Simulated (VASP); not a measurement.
InRh:

```
In Rh
1.0
     3.19600    0.00000    0.00000
     0.00000    3.19600    0.00000
     0.00000    0.00000    3.19600
In Rh
1 1
Direct
  0.50000 0.50000 0.50000
  0.00000 0.00000 0.00000
```

```yaml
Program: VASP 6.6.1
Task: single point
Functional: PBEsol
Potentials_or_basis: VASP PAW PBE potentials, release 64 (In_d, Rh_pv)
Cutoff: 900 eV
k_mesh: 18 × 18 × 18
Occupations: methfessel-paxton, width 0.1 eV
Spin: no spin polarisation
```

On this cell: pressure -0.9 GPa; largest force zero by symmetry; band gap on the k mesh none (metal or under the smearing width).

The same run follows on a disturbed copy (grid = ENCUT=900 k=18x18x18 ISMEAR=1 SIGMA=0.1 PREC=Accurate EDIFF=1e-08 LREAL=False ADDGRID=False LASPH=True; atoms moved at random, drawn with an rms of 0.1 Å):

```
In Rh
1.0
     3.19600    0.00000    0.00000
     0.00000    3.19600    0.00000
     0.00000    0.00000    3.19600
In Rh
1 1
Direct
  0.50436 0.51446 0.48540
  0.00409 0.98694 0.01384
```

Problem. What does the disturbed cell give?

Solution. The energy (extrapolated to zero smearing) moves by +25.3 meV/atom; pressure 0.2 GPa; largest force 0.813 eV/Å; band gap on the k mesh none (metal or under the smearing width).

Forces in eV/Å, atoms in the order of the input:
```
In  -0.006 -0.566  0.584
Rh   0.006  0.566 -0.584
```

Stress tensor (GPa, compression positive):
```
 0.68  0.01 -0.01
 0.01  0.03 -1.14
-0.01 -1.14 -0.01
```

Caveats: the PAW data sets were made with another functional, which shifts forces and pressure a little.

Run times: of two timed runs behind this (PBEsol single point; inputs of 2 atoms), the shorter took 2.9 min of wall time and the longer 34 min, on one MPI rank of Intel Xeon Platinum 8259CL (Skylake/Cascade Lake). Launch command: `mpirun -np 1 vasp_std > vasp.out`. The hosts were shared with other jobs.
